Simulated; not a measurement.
How the vibrations of TaN change with volume

All numbers below come from DFT PBEsol, scalar-relativistic, plane waves, PAW. Settings: 420 eV plane-wave cutoff, Γ-centred 16×16×16 mesh, Fermi-Dirac smearing of 0.15 eV. No spin polarisation. Phonons by linear response, acoustic sum rule imposed.

Equilibrium structure at this level:
```
CELL_PARAMETERS angstrom
0.00000 2.18842 2.18842
2.18842 0.00000 2.18842
2.18842 2.18842 0.00000
ATOMIC_POSITIONS crystal
Ta 0.50000 0.50000 0.50000
N 0.00000 0.00000 0.00000
```

In a metal, frequencies depend on the k mesh and the smearing, soft modes most. Spin–orbit coupling is left out, which can shift energies with elements as heavy as these.

Cells at 0.98 and 1.02 times the equilibrium volume were relaxed in shape and atoms as far as symmetry leaves them free; γ = −d ln ν / d ln V, modes matched by rank.

Question: Give the optical frequencies at Γ (cm⁻¹) at the three volumes and the mode Grüneisen parameters.

Answer:
```
0.98 V    V  1.02 V     γ  degeneracy
   436  410     384  3.17           3
```

Question: What pressures hold the two strained cells, and what bulk modulus follows?

Answer: 7.51 GPa at 0.98 V and -6.73 GPa at 1.02 V, so B = −dP/d ln V ≈ 356 GPa.

This rock-salt form isn't the usual stable structure of the compound.

Time and hardware: 6 of the runs behind this took 4.1 to 35 s of wall time each (median 22 s), on one thread of Intel Xeon Platinum 8175M (Skylake/Cascade Lake) or Intel Xeon Platinum 8488C (Sapphire Rapids). The hosts were shared with other jobs. The program was a development build.
